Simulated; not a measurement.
# TlI squeezed and stretched

A database entry relaxed whole under r2SCAN (Cmcm):

```
CELL_PARAMETERS angstrom
2.33317 -6.54275 0.00000
2.33317 6.54275 0.00000
0.00000 0.00000 5.26246
ATOMIC_POSITIONS crystal
Tl 0.60879 0.39121 0.25000
Tl 0.39121 0.60879 0.75000
I 0.86425 0.13575 0.25000
I 0.13575 0.86425 0.75000
```

The cell was scaled uniformly, its shape held, and the atoms relaxed at each volume with plane-wave PAW DFT (r2SCAN, 500 eV, 6×6×6 Γ-centred mesh, fermi-dirac occupations of width 0.020 eV; no spin, no spin-orbit coupling). One row is withheld.

```json
{"volume (Å³/atom)": "37.757", "energy over the lowest (meV/atom)": "8.3", "pressure (GPa)": "1.15"}
{"volume (Å³/atom)": "38.560", "energy over the lowest (meV/atom)": "3.6", "pressure (GPa)": "0.72"}
{"volume (Å³/atom)": "39.363", "energy over the lowest (meV/atom)": "0.9", "pressure (GPa)": "0.35"}
{"volume (Å³/atom)": "40.167", "energy over the lowest (meV/atom)": "0.0", "pressure (GPa)": "0.02"}
{"volume (Å³/atom)": "40.970", "energy over the lowest (meV/atom)": "?", "pressure (GPa)": "?"}
{"volume (Å³/atom)": "41.773", "energy over the lowest (meV/atom)": "2.6", "pressure (GPa)": "-0.51"}
{"volume (Å³/atom)": "42.577", "energy over the lowest (meV/atom)": "5.7", "pressure (GPa)": "-0.73"}
```

Problem. Fit the pressures of the other rows to the third-order Birch-Murnaghan form.

Solution. With f = [(V₀/V)^(2/3) − 1]/2 and P = 3B₀f(1 + 2f)^(5/2)[1 + 3(B₀′ − 4)f/2], least squares gives V₀ = 40.23 Å³ an atom, B₀ = 15.1 GPa and B₀′ = 5.7; the rows miss the fit by less than 0.01 GPa. The slope of the energies differs from these pressures by less than 0.05 GPa.

Problem. What does the withheld row hold?

Solution. The fit gives -0.26 GPa at 40.970 Å³; the run gave -0.26 GPa and 0.6 meV an atom.

Caveats: the shape of the cell was held, so B₀ is an upper bound where the axes differ in stiffness; 0 K, fixed nuclei; the symmetry was kept, and this need not be the phase that is stable at 0 K; one mesh for all volumes; no dispersion correction, so weakly bound layers stand too far apart; pressure is positive in compression.

Cost: 8 timed runs behind this (inputs of 4 atoms) needed 19 to 32 s of wall time each (median 26 s), on 2 threads of AMD EPYC 9R45 (Zen 5). Launch command: `dft run input.yaml --threads 2 --pin off --max-ram 5632MiB --backend cpu --events-out ev --progress --plain --runs-dir out`. The hosts were shared, so the times are rough. The program was a development build.
